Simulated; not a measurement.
# Gradients around a point defect in GaN with Sn replacing Ga

Defect: Sn replacing Ga, cell charge -1, 32 atoms; a supercell of GaN (wurtzite type, P6_3mc) built from an entry of the Crystallography Open Database (COD), with the ions relaxed around the defect (PBE).

Space group P3m1 (No. 156); a = 6.3600, c = 10.3320 Å, γ = 120.00°.

```csv
site,Wyckoff,site symmetry,x,y,z
Sn,1a,3m.,0.0000,0.0000,0.0145
Ga2,1a,3m.,0.0000,0.0000,0.4765
Ga3,3d,.m.,0.0041,0.5021,0.9948
Ga4,3d,.m.,0.9971,0.4985,0.5011
Ga9,3d,.m.,0.1703,0.8297,0.2561
Ga10,3d,.m.,0.1657,0.8343,0.7389
Ga15,1c,3m.,0.6667,0.3333,0.2447
Ga16,1c,3m.,0.6667,0.3333,0.7511
N17,1a,3m.,0.0000,0.0000,0.2696
N18,1a,3m.,0.0000,0.0000,0.6770
N19,3d,.m.,0.0027,0.5013,0.1847
N20,3d,.m.,0.9939,0.4969,0.6867
N25,3d,.m.,0.1750,0.8250,0.4452
N26,3d,.m.,0.1743,0.8257,0.9240
N31,1c,3m.,0.6667,0.3333,0.4330
N32,1c,3m.,0.6667,0.3333,0.9391
```

One atom of each set is listed.

Method: Kohn–Sham DFT, PBE, plane waves and PAW, scalar-relativistic, 420 eV cutoff, Γ-centred 4×4×2 k-points, Fermi–Dirac smearing 0.01 eV, cell charge -1.

V_zz is the principal component of the electric field gradient with the largest magnitude, η = (V_xx − V_yy)/V_zz and C_Q = eQV_zz/h.

Moments used: Q(14N) = 20.44 mb; Q(69Ga) = 171.0 mb. A dash for C_Q marks nuclei without such a moment.

The last gradient column comes from a run on the pure host: its own cell of 4 atoms at the same lattice, PBE, 12×12×7 k-points, ions relaxed with PBE. Small differences can come from the two k-meshes. Its pressure is 7 GPa.

Q: What gradients do the nuclei at and around the defect feel?

A: The run is not spin-polarised.

```csv
site,atoms alike,distance (Å),V_zz (10²¹ V/m²),η,C_Q (MHz),V_zz (η) in the pure host
Sn,1,0.00,-12.96,0.00,–,Ga 0.42 (0.00)
N26,3,2.14,-1.49,0.03,-0.737,0.024 (0.00)
N17,1,2.64,-5.93,0.00,-2.93,0.024 (0.00)
Ga9,3,3.12,-5.16,0.01,-21.3,0.42 (0.00)
Ga3,3,3.19,2.12,0.72,8.76,0.42 (0.00)
Ga10,3,3.38,2.24,0.81,9.25,0.42 (0.00)
N18,1,3.49,-0.82,0.00,-0.406,0.024 (0.00)
N19,3,3.63,0.29,0.12,0.143,0.024 (0.00)
N32,1,3.75,-0.14,0.00,-0.071,0.024 (0.00)
N31,1,5.67,0.27,0.00,0.133,0.024 (0.00)
Ga4,3,5.95,1.93,0.03,7.99,0.42 (0.00)
```

The nearest sites are listed, then the nearest (where missing) and the farthest of each element: 11 of 16 sites, with |V_zz| up to 2.04 on the others.

Against the pure host, among the host's own atoms, the gradient tensor moves most on N17 at 2.64 Å, by 5.96 along its most changed direction (V_zz from 0.024 to -5.93); on Ga4, the farthest listed (5.95 Å), it moves by 1.79. On Ga9 the largest value lies along another axis than in the host, so the two V_zz can't be compared directly.

The impurity has 3 N at 2.14 Å; also 1 N at 2.64 Å. Its isomer shift, from the density at the nucleus and a line fitted to measured compounds (rms miss 0.12 mm/s), is 2.66 mm/s against SnO₂, with ΔE_Q = 1.07 mm/s.

The defect repeats with the cell of 32 atoms, so it feels its images. Ga3, N19, N32, N31 and Ga4 lie about as near to a second image as to the first, so V_zz and η there (zeros too) aren't those beside a lone defect. The relaxation keeps the site symmetry 3m of the start, so the impurity can move only along its axis; a start off the site could end lower. A uniform background compensates the cell's charge. Without spin–orbit coupling (the program notes it for Sn) the gradients can shift by some per cent, and by up to a factor of two as the program warns. With a gap of 0.5 eV on this mesh, small gradients can still move by 0.1 × 10²¹ V/m² or more as the k-mesh gets denser. The cell keeps the host's lattice, and with the defect in it the PBE pressure is 12 GPa (in a charged cell this depends on the convention for the mean potential).

Of two timed runs behind this (inputs of 4 to 32 atoms), the shorter took 47 s of wall time and the longer 8.3 min, on one thread of Arm Neoverse N1 or Arm Neoverse V2. Launch command: `dft run input.yaml --threads 1 --pin off --max-ram 3072MiB --backend cpu --events-out ev --progress --plain --runs-dir out`. The machines were shared, so the times are rough. The program was a development build.
